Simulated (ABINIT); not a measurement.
# TlI (Pm-3m) in ABINIT: equation of state

Aim: energy against volume of TlI in PBEsol, for its equilibrium volume and stiffness.

All numbers are computed with ABINIT 10.8.3 (patched build); they aren't measurements. Logs are shortened: lines on timing, memory, paths and dates and some standing lists are left out, and cuts for length are marked. The log counts tension as positive stress, the text compression.

### 1 The crystal as given

The structure is cubic, space group Pm-3m (No. 221). The conventional cell has a = 4.198 Å, b = 4.198 Å, c = 4.198 Å, α = 90.00°, β = 90.00°, γ = 90.00°. Tl (site symmetry m-3m) is surrounded by 8 I at 3.64 Å. I (site symmetry m-3m) is surrounded by 8 Tl at 3.64 Å.

### 2 Equation of state, PBEsol

run.abi

```
# Datasets: one volume each
ndtset 7
scalecart1 3*0.9795861087
scalecart2 3*0.9864848297
scalecart3 3*0.9932883884
scalecart4 3*1.0000000000
scalecart5 3*1.0066227096
scalecart6 3*1.0131594038
scalecart7 3*1.0196128224

# Pseudopotentials
pp_dirpath "./"
pseudos "Tl.upf, I.upf"

# Structure
acell 4.198 4.198 4.198 Angstrom
rprim
     1.0000000000     0.0000000000     0.0000000000
     0.0000000000     1.0000000000     0.0000000000
     0.0000000000     0.0000000000     1.0000000000
ntypat 2
znucl 81 53
natom 2
typat 1 2
xred
     0.0000000000     0.0000000000     0.0000000000
     0.5000000000     0.5000000000     0.5000000000

# Plane-wave basis
ecut 35.0

# k points
kptopt 1
ngkpt 6 6 6
nshiftk 1
shiftk 0.0 0.0 0.0

# Exchange and correlation
ixc -116133

# Bands and occupations
nband 14
occopt 3
tsmear 0.00183747

# SCF cycle
nstep 100
tolvrs 1.0e-10

# Output
iomode 3
prtwf 0
prtden 0
prteig 0
prtebands 0
enunit 1
```

Potentials or basis: PseudoDojo NC SR PBEsol v0.4.1 standard.

Command:

```sh
$ mpirun --bind-to none -np 4 abinit run.abi > log 2>&1
```

run.abo:

```text
.Version 10.8.3 of ABINIT
 DATASET    1 : space group Pm -3 m (#221); Bravais cP (primitive cubic)
================================================================================
 Values of the parameters that define the memory need for DATASET  1.
     intxc =       0    ionmov =       0      iscf =       7    lmnmax =       6
     lnmax =       6     mgfft =      45  mpssoang =       3    mqgrid =    3001
     natom =       2  nloc_mem =       1    nspden =       1   nspinor =       1
    nsppol =       1      nsym =      48    n1xccc =    2501    ntypat =       2
    occopt =       3   xclevel =       2
       mpw =        4661          nfft =       91125          nkpt =          20
================================================================================
================================================================================
[... 61 lines left out ...]
 DATASET    7 : space group Pm -3 m (#221); Bravais cP (primitive cubic)
================================================================================
 Values of the parameters that define the memory need for DATASET  7.
     intxc =       0    ionmov =       0      iscf =       7    lmnmax =       6
     lnmax =       6     mgfft =      45  mpssoang =       3    mqgrid =    3001
     natom =       2  nloc_mem =       1    nspden =       1   nspinor =       1
    nsppol =       1      nsym =      48    n1xccc =    2501    ntypat =       2
    occopt =       3   xclevel =       2
       mpw =        5260          nfft =       91125          nkpt =          20
================================================================================
================================================================================

--------------------------------------------------------------------------------
------------- Echo of variables that govern the present computation ------------
--------------------------------------------------------------------------------
 -outvars: echo values of preprocessed input variables --------
            acell      7.9330702766E+00  7.9330702766E+00  7.9330702766E+00 Bohr
              amu      2.04383300E+02  1.26904470E+02
             ecut      3.50000000E+01 Hartree
           enunit           1
              ixc     -116133
           jdtset        1    2    3    4    5    6    7
         kptrlatt        6    0    0      0    6    0      0    0    6
          kptrlen1     4.66267527E+01
          kptrlen2     4.69551209E+01
          kptrlen3     4.72789595E+01
          kptrlen4     4.75984217E+01
          kptrlen5     4.79136522E+01
          kptrlen6     4.82247885E+01
          kptrlen7     4.85319610E+01
            natom           2
            nband          14
           ndtset           7
            ngfft          45      45      45
             nkpt          20
            nstep         100
             nsym          48
           ntypat           2
           occopt           3
           prtden           0
        prtebands           0
           prteig           0
            prtwf           0
            rprim1     9.7958610870E-01  0.0000000000E+00  0.0000000000E+00
                       0.0000000000E+00  9.7958610870E-01  0.0000000000E+00
                       0.0000000000E+00  0.0000000000E+00  9.7958610870E-01
            rprim2     9.8648482970E-01  0.0000000000E+00  0.0000000000E+00
                       0.0000000000E+00  9.8648482970E-01  0.0000000000E+00
                       0.0000000000E+00  0.0000000000E+00  9.8648482970E-01
            rprim3     9.9328838840E-01  0.0000000000E+00  0.0000000000E+00
                       0.0000000000E+00  9.9328838840E-01  0.0000000000E+00
                       0.0000000000E+00  0.0000000000E+00  9.9328838840E-01
            rprim4     1.0000000000E+00  0.0000000000E+00  0.0000000000E+00
                       0.0000000000E+00  1.0000000000E+00  0.0000000000E+00
                       0.0000000000E+00  0.0000000000E+00  1.0000000000E+00
            rprim5     1.0066227096E+00  0.0000000000E+00  0.0000000000E+00
                       0.0000000000E+00  1.0066227096E+00  0.0000000000E+00
                       0.0000000000E+00  0.0000000000E+00  1.0066227096E+00
            rprim6     1.0131594038E+00  0.0000000000E+00  0.0000000000E+00
                       0.0000000000E+00  1.0131594038E+00  0.0000000000E+00
                       0.0000000000E+00  0.0000000000E+00  1.0131594038E+00
            rprim7     1.0196128224E+00  0.0000000000E+00  0.0000000000E+00
                       0.0000000000E+00  1.0196128224E+00  0.0000000000E+00
                       0.0000000000E+00  0.0000000000E+00  1.0196128224E+00
          spgroup         221
           tolvrs      1.00000000E-10
           tsmear      1.83747000E-03 Hartree
            typat      1  2
           xangst1     0.0000000000E+00  0.0000000000E+00  0.0000000000E+00
                       2.0561512422E+00  2.0561512422E+00  2.0561512422E+00
           xangst2     0.0000000000E+00  0.0000000000E+00  0.0000000000E+00
                       2.0706316575E+00  2.0706316575E+00  2.0706316575E+00
           xangst3     0.0000000000E+00  0.0000000000E+00  0.0000000000E+00
                       2.0849123273E+00  2.0849123273E+00  2.0849123273E+00
           xangst4     0.0000000000E+00  0.0000000000E+00  0.0000000000E+00
                       2.0990000000E+00  2.0990000000E+00  2.0990000000E+00
           xangst5     0.0000000000E+00  0.0000000000E+00  0.0000000000E+00
                       2.1129010675E+00  2.1129010675E+00  2.1129010675E+00
           xangst6     0.0000000000E+00  0.0000000000E+00  0.0000000000E+00
                       2.1266215886E+00  2.1266215886E+00  2.1266215886E+00
           xangst7     0.0000000000E+00  0.0000000000E+00  0.0000000000E+00
                       2.1401673142E+00  2.1401673142E+00  2.1401673142E+00
            xcart1     0.0000000000E+00  0.0000000000E+00  0.0000000000E+00
                       3.8855627211E+00  3.8855627211E+00  3.8855627211E+00
            xcart2     0.0000000000E+00  0.0000000000E+00  0.0000000000E+00
                       3.9129267404E+00  3.9129267404E+00  3.9129267404E+00
            xcart3     0.0000000000E+00  0.0000000000E+00  0.0000000000E+00
                       3.9399132950E+00  3.9399132950E+00  3.9399132950E+00
            xcart4     0.0000000000E+00  0.0000000000E+00  0.0000000000E+00
                       3.9665351383E+00  3.9665351383E+00  3.9665351383E+00
            xcart5     0.0000000000E+00  0.0000000000E+00  0.0000000000E+00
                       3.9928043486E+00  3.9928043486E+00  3.9928043486E+00
            xcart6     0.0000000000E+00  0.0000000000E+00  0.0000000000E+00
                       4.0187323759E+00  4.0187323759E+00  4.0187323759E+00
            xcart7     0.0000000000E+00  0.0000000000E+00  0.0000000000E+00
                       4.0443300875E+00  4.0443300875E+00  4.0443300875E+00
             xred      0.0000000000E+00  0.0000000000E+00  0.0000000000E+00
                       5.0000000000E-01  5.0000000000E-01  5.0000000000E-01
            znucl       81.00000   53.00000

================================================================================

 chkinp: Checking input parameters for consistency, jdtset=   1.

 chkinp: Checking input parameters for consistency, jdtset=   2.
[... 29 lines left out ...]
 getcut: wavevector=  0.0000  0.0000  0.0000  ngfft=  45  45  45
         ecut(hartree)=     35.000   => boxcut(ratio)=   2.12603

--- Pseudopotential description ------------------------------------------------
- pspini: atom type   1  psp file is ./Tl.upf
12 -116133 2 -1 2008                          pspcod,pspxc,lmax,lloc,mmax
     nproj     2     2     2

- pspini: atom type   2  psp file is ./I.upf
12 -116133 2 -1 1182                          pspcod,pspxc,lmax,lloc,mmax
     nproj     2     2     2

   1.10771855E+03                                ecore*ucvol(ha*bohr**3)
--------------------------------------------------------------------------------

================================================================================

--- !BeginCycle
iteration_state: {dtset: 1, }
solver: {iscf: 7, nstep: 100, nline: 4, wfoptalg: 0, }
tolerances: {tolvrs: 1.00E-10, }
...
[... 966 lines left out ...]
-Cartesian components of stress tensor (GPa)         [Pressure= -1.7995E+00 GPa]
- sigma(1 1)=  1.79952922E+00  sigma(3 2)=  0.00000000E+00
- sigma(2 2)=  1.79952922E+00  sigma(3 1)=  0.00000000E+00
- sigma(3 3)=  1.79952922E+00  sigma(2 1)=  0.00000000E+00

== END DATASET(S) ==============================================================
================================================================================

 -outvars: echo values of variables after computation  --------
            acell      7.9330702766E+00  7.9330702766E+00  7.9330702766E+00 Bohr
           etotal1    -7.3682984654E+01
           etotal2    -7.3683046355E+01
           etotal3    -7.3682947210E+01
           etotal4    -7.3682707366E+01
           etotal5    -7.3682344080E+01
           etotal6    -7.3681872700E+01
           etotal7    -7.3681306860E+01
            fcart1    -0.0000000000E+00 -0.0000000000E+00 -0.0000000000E+00
                      -0.0000000000E+00 -0.0000000000E+00 -0.0000000000E+00
            fcart2    -0.0000000000E+00 -0.0000000000E+00 -0.0000000000E+00
                      -0.0000000000E+00 -0.0000000000E+00 -0.0000000000E+00
            fcart3    -0.0000000000E+00 -0.0000000000E+00 -0.0000000000E+00
                      -0.0000000000E+00 -0.0000000000E+00 -0.0000000000E+00
            fcart4    -0.0000000000E+00 -0.0000000000E+00 -0.0000000000E+00
                      -0.0000000000E+00 -0.0000000000E+00 -0.0000000000E+00
            fcart5    -0.0000000000E+00 -0.0000000000E+00 -0.0000000000E+00
                      -0.0000000000E+00 -0.0000000000E+00 -0.0000000000E+00
[... 38 lines left out ...]
                       0.0000000000E+00  0.0000000000E+00  0.0000000000E+00
           xangst1     0.0000000000E+00  0.0000000000E+00  0.0000000000E+00
                       2.0561512422E+00  2.0561512422E+00  2.0561512422E+00
           xangst2     0.0000000000E+00  0.0000000000E+00  0.0000000000E+00
                       2.0706316575E+00  2.0706316575E+00  2.0706316575E+00
           xangst3     0.0000000000E+00  0.0000000000E+00  0.0000000000E+00
                       2.0849123273E+00  2.0849123273E+00  2.0849123273E+00
           xangst4     0.0000000000E+00  0.0000000000E+00  0.0000000000E+00
                       2.0990000000E+00  2.0990000000E+00  2.0990000000E+00
           xangst5     0.0000000000E+00  0.0000000000E+00  0.0000000000E+00
                       2.1129010675E+00  2.1129010675E+00  2.1129010675E+00
           xangst6     0.0000000000E+00  0.0000000000E+00  0.0000000000E+00
                       2.1266215886E+00  2.1266215886E+00  2.1266215886E+00
           xangst7     0.0000000000E+00  0.0000000000E+00  0.0000000000E+00
                       2.1401673142E+00  2.1401673142E+00  2.1401673142E+00
             xred      0.0000000000E+00  0.0000000000E+00  0.0000000000E+00
                       5.0000000000E-01  5.0000000000E-01  5.0000000000E-01
 Calculation completed.
```

It took 2 min on 4 MPI ranks of AMD EPYC 7R43 (Zen 3), shared host; peak memory 0.36 GiB.

What came out:

```yaml
Equilibrium_volume: 35.41 Å³/atom
Bulk_modulus: 23 GPa
Pressure_derivative_of_the_bulk_modulus: 5.3
```

Energy against volume, from the lowest point:
```tsv
volume (Å³/atom)	energy (meV/atom)
34.772	0.84
35.511	0.00
36.251	1.35
36.991	4.61
37.731	9.55
38.471	15.97
39.211	23.67
```

Caveat: pressures at fixed basis lie under the slope of the energies. Spin-orbit coupling is left out, which matters for the levels of I, Tl.
